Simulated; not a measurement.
Input of a run:

File input.yaml:

```yaml
crystal:
  lattice:
    - [3.1408770487, 0.0, 0.0]
    - [0.0, 3.1408770487, 0.0]
    - [0.0, 0.0, 4.42383794]
  atoms:
    - { symbol: Ga, position: [0.012298, 0.00316, -0.00821] }
    - { symbol: Al, position: [0.508036, 0.496808, 0.497239] }
    - { symbol: "N", position: [0.003756, 0.507402, 0.273813] }
    - { symbol: "N", position: [0.496424, -0.006597, 0.734753] }
hamiltonian:
  xc: pbe
  pseudopotentials: { kind: paw }
kpoints:
  mp_grid: { grid: [9, 9, 6] }
scf:
  occupations: { method: fermi_dirac, width: 0.05 }
output:
  forces: true
  stress: true
  eigenvalues: true
  write_density: true
  write_potential: true
  elf: true
  volumetric_format: npy
```

Potentials or basis: built-in PAW.

The run is started by

```console
$ dft run input.yaml --threads 2 --pin off --max-ram 5120MiB --backend cpu --events-out ev --progress --plain --runs-dir out
```

(1) What does it give for the band gap on the k mesh?

(2) Predict the largest force.

(3) Predict the pressure.

Answers

(1) 2.66 eV, direct.

(2) 1.431 eV/Å.

(3) 5.6 GPa.

Caveat: odd divisions of the mesh miss points on the zone boundary, where band edges often lie, so the gap on the mesh can be too wide; the pressure holds a Pulay correction of +0.5 GPa for the finite cutoff.

Timing: the PBE single point behind this (4 atoms in its input) took 11 s of wall time on 2 threads of Arm Neoverse V1, with a peak memory of 0.48 GiB. The host was shared, so the time is rough. The program was a development build.
